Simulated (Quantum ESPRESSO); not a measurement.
## SiC (Moissanite 3C) under changes of volume

One of the cells (10.346 Å³/atom); the others are scaled copies at fixed shape and fractional positions:

```xyz
2
Lattice="0.0000 2.1790 2.1790 2.1790 0.0000 2.1790 2.1790 2.1790 0.0000" Properties=species:S:1:pos:R:3 pbc="T T T"
Si    0.0000    0.0000    0.0000
C     3.2685    3.2685    3.2685
```

- Program: Quantum ESPRESSO 7.5
- Functional: SCAN
- Dispersion: D3(BJ)
- Potentials or basis: SG15 PBE 1.2
- Cutoff: 1197 eV
- Density cutoff: 4789 eV
- k mesh: 8 × 8 × 8
- Occupations: fermi-dirac, width 0.05 eV
- Spin: no spin polarisation

| volume (Å³/atom) | energy over the lowest point (meV/atom) | pressure (GPa) | gap on the mesh (eV) |
| --- | --- | --- | --- |
| 9.725 | 29.80 | 15.8 | 1.66 |
| 9.932 | 13.07 | 10.1 | 1.67 |
| 10.139 | ? | ? | ? |
| 10.346 | 0.00 | 0.2 | 1.69 |
| 10.553 | 2.45 | -4.1 | 1.70 |
| 10.760 | 10.18 | -7.9 | 1.71 |
| 10.967 | 22.69 | -11.5 | 1.72 |

Q: What does the run at 10.139 Å³/atom give?

A: Energy over the lowest point 3.34 meV/atom; pressure 4.9 GPa; gap on the mesh 1.68 eV.

Worked out: A Birch-Murnaghan fit of order 3 (a polynomial in V^(-2/3)) to the other rows has its minimum at 10.36 Å³/atom with B0 = V·E''(V) = 223 GPa and B' = 3.8. It gives 3.35 meV/atom at 10.139 Å³/atom, against the run's 3.34, and -dE/dV = 5.0 GPa, against 4.9. A straight line through the other rows of the gap, of slope 0.499 eV per unit of ln V, gives 1.68 eV, against the run's 1.68.

Energies are extrapolated to zero smearing.

Caveats: the potentials were made for another functional, which shifts forces and pressure.

A mesh can miss the band edges.

Run times: 7 timed runs behind this (SCAN+D3(BJ) single point; inputs of 2 atoms) took 3.2 to 3.9 min of wall time each (median 3.6 min), on 2 MPI ranks of Arm Neoverse N1. Launch command: `OMP_NUM_THREADS=1 mpirun -n 2 pw.x -nk 2 -in pw.in > pw.out`. The hosts were shared with other jobs, which can slow a run.
